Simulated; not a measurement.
# SiO2: the cost of one run

Computed, not measured: unnamed code, DFT, r2SCAN, no spin polarisation, plane waves, PAW.

### Step 1. The cell

Cell: a = 4.911 Å, b = 4.912 Å, c = 5.402 Å, α = 90.00°, β = 90.00°, γ = 120.00°. First neighbours, in Å of the first eight atoms: Si1: 4 O at 1.60 to 1.62; Si2: 4 O at 1.60 to 1.61; O3: 2 Si at 1.60 to 1.61; O4: 2 Si at 1.61; O5: 2 Si at 1.60 to 1.62; O6: 2 Si at 1.60 to 1.62; O7: 2 Si at 1.60 to 1.61; Si8: 4 O at 1.60 to 1.62.

Coordinates:

```
CELL_PARAMETERS angstrom
4.91142 0.00000 0.00000
-2.45621 4.25428 0.00000
0.00000 0.00000 5.40196
ATOMIC_POSITIONS crystal
Si 0.47020 0.00000 0.33330
Si 0.00000 0.47000 0.66670
O 0.85330 0.58610 0.88130
O 0.26740 0.41370 0.78590
O 0.73380 0.14650 0.54900
O 0.41400 0.26790 0.21590
O 0.14770 0.73260 0.45320
Si 0.53060 0.53050 0.99990
O 0.58620 0.85390 0.11800
```

It starts from an earlier solution of the starting cell (checkpoint.read).

### Step 2. The relaxation

The input, input.yaml:

```yaml
crystal:
  lattice:
    - [4.9114174, 0.0, 0.0]
    - [-2.45620823, 4.25428054, 0.0]
    - [0.0, 0.0, 5.4019597]
  atoms:
    - { symbol: Si, position: [0.4702, 0.0, 0.3333] }
    - { symbol: Si, position: [0.0, 0.47, 0.6667] }
    - { symbol: O, position: [0.8533, 0.5861, 0.8813] }
    - { symbol: O, position: [0.2674, 0.4137, 0.7859] }
    - { symbol: O, position: [0.7338, 0.1465, 0.549] }
    - { symbol: O, position: [0.414, 0.2679, 0.2159] }
    - { symbol: O, position: [0.1477, 0.7326, 0.4532] }
    - { symbol: Si, position: [0.5306, 0.5305, 0.9999] }
    - { symbol: O, position: [0.5862, 0.8539, 0.118] }
kpoints:
  mp_grid: { grid: [4, 4, 4], shift: [0.0, 0.0, 0.5] }
magnetization:
  spin_polarized: false
scf:
  occupations: { method: fermi_dirac }
  lower_state_search: "off"
hamiltonian:
  pseudopotentials: { kind: paw }
  xc: r2scan
basis:
  ecutwfc: 500
  fft_grid_basis: typed
relax:
  max_steps: 80
  cell: { p_target: 0.0 }
  f_tol: 0.03
output:
  forces: true
  stress: true
  eigenvalues: true
  populations: true
  elf: true
  write_potential: true
  volumetric_format: npy
  dos:
    e_range: [-12, 8]
    de: 0.05
    projected: { site_lists: { O: [O], Si: [Si] } }
  bader: false
checkpoint:
  read: saved_state
```

The run is started by

```
$ dft run input.yaml --threads 2 --pin off --max-ram 3584MiB --backend cpu --events-out ev --progress --plain --runs-dir out
```

**Question.** How long does this run take on 2 threads of an Arm CPU, shared host, and how much memory does it need?

About 90 s, with a peak of 0.57 GiB.
